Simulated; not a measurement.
Crystal: TlSbTe2.

```xyz
4
Lattice="2.2125 1.2774 7.7677 -2.2125 1.2774 7.7677 0.0000 -2.5548 7.7677" Properties=species:S:1:pos:R:3 pbc="T T T"
Tl    0.0000    0.0000    0.0000
Te    0.0000    0.0000   17.6404
Te    0.0000    0.0000    5.6626
Sb    0.0000    0.0000   11.6515
```

Base run:

```yaml
Program: an electronic-structure code
Functional: HSE06 form with a typed share of exact exchange
Potentials_or_basis: built-in PAW
Cutoff: "420 eV (not typed: the program's choice for these potentials)"
k_mesh: 4 × 4 × 4
Occupations: fermi-dirac, width 0.05 eV
Spin: no spin polarisation
```

Its results: band gap on the k mesh 0.29 eV, direct; pressure 0.1 GPa; largest force 0.565 eV/Å.

Q: The run is repeated on the same cell with these changes: screening (1/å) from 0.15 to 0.1. What comes out?

A: Band gap on the k mesh 0.38 eV, direct; pressure 0.0 GPa; largest force 0.581 eV/Å.

Caveats: spin-orbit coupling is left out, which as a rule narrows the gap of such compounds by several tenths of an eV; the PAW data sets come from PBE, with cores solved anew for the run's functional, which leaves a small shift of forces and pressure; the thresholds are loose for stress.

A k mesh can miss the band edges.

Of two timed runs behind this (inputs of 4 atoms), the shorter took 77 s of wall time and the longer 91 s, on 2 threads of AMD EPYC 7R13 (Zen 3). Launch command: `dft run input.yaml --threads 2 --pin off --max-ram 5632MiB --backend cpu --events-out ev --progress --plain --runs-dir out`. The hosts were shared with other jobs. The program was a development build.
